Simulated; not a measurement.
A plane-wave DFT run (scalar-relativistic PAW potentials unless the input names others): input and command.

```yaml
crystal:
  lattice:
    - [0.0, 2.6534075543, 2.6534075543]
    - [2.6534075543, 0.0, 2.6534075543]
    - [2.6534075543, 2.6534075543, 0.0]
  atoms:
    - { symbol: S, position: [0.5, 0.5, 0.5], spin: 2.0 }
    - { symbol: As, position: [0.0, 0.0, 0.0] }
basis:
  ecutwfc: 420
kpoints:
  mp_grid: { grid: [14, 14, 14] }
hamiltonian:
  xc: pbesol
scf:
  occupations: { method: gaussian, width: 0.1 }
  max_iter: 60
output:
  forces: true
  eigenvalues: true
  stress: true
```

```bash
dft run input.yaml --threads 1 --pin off --max-ram 1331MiB --backend cpu --events-out ev --progress --plain --runs-dir out
```

What is wrong with this input?

The program refuses it, because of a moment without spin polarisation (crystal.atoms[0].spin: not typed → 2.0). Without that key it is accepted.

Abridged log:
```
Error: inconsistent input (magnetization.spin_polarized): false but per-atom `spin:`, `per_species`, `initial_magnetization`, `magnetic_field`, or `spin_locking` is set
```